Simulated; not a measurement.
Here is a calculation.

input.yaml

```yaml
crystal:
  lattice:
    - [2.798781865, 0.0, 0.0]
    - [-1.3993909325, 2.4238161948, 0.0]
    - [0.0, 0.0, 4.618273]
  atoms:
    - { symbol: Ni, position: [0.0, 0.0, 0.5], spin: 1.0 }
    - { symbol: O, position: [0.3333333333, 0.6666666667, 0.293961] }
    - { symbol: O, position: [0.6666666667, 0.3333333333, 0.706039] }
kpoints:
  mp_grid: { grid: [11, 11, 6] }
  band_path:
    path:
      - [0.0, 0.0, 0.0]
      - [0.5, 0.0, 0.0]
      - [0.3333333333, 0.3333333333, 0.0]
      - [0.0, 0.0, 0.0]
      - [0.0, 0.0, 0.5]
      - [0.5, 0.0, 0.5]
      - [0.3333333333, 0.3333333333, 0.5]
      - [0.0, 0.0, 0.5]
    npoints: 6
scf:
  occupations: { method: fermi_dirac, width: 0.05 }
hamiltonian:
  xc: r2scan
  pseudopotentials: { kind: all_electron, lapw: { basis_error: 0.002 } }
magnetization:
  spin_polarized: true
output:
  forces: true
  stress: true
  eigenvalues: true
```

Potentials or basis: all-electron LAPW, scalar-relativistic.

Run with:

```sh
$ dft run input.yaml --threads 4 --pin off --max-ram 12288MiB --backend cpu --events-out ev --progress --plain --runs-dir out
```

Estimate the absolute moment.

0.00 μB per cell.

Estimate the band gap along the path.

1.55 eV, indirect (least direct gap 1.84 eV).

Estimate the net moment.

0.00 μB per cell.

Estimate the largest force.

0.415 eV/Å.

Forces in eV/Å, atoms in the order of the input:
```
Ni   0.000  0.000  0.000
O    0.000  0.000  0.415
O    0.000  0.000 -0.415
```

Caveat: the starting moments weren't kept. r2SCAN opens gaps a little over a GGA but as a rule still falls short of measured ones.

Run time: the r2SCAN band structure behind this (3 atoms in its input) took 76 s (wall time) on 4 threads of Intel Xeon at 2.5 GHz (Skylake/Cascade Lake), with a peak memory of 0.84 GiB. The host was shared, and the program was a development build.
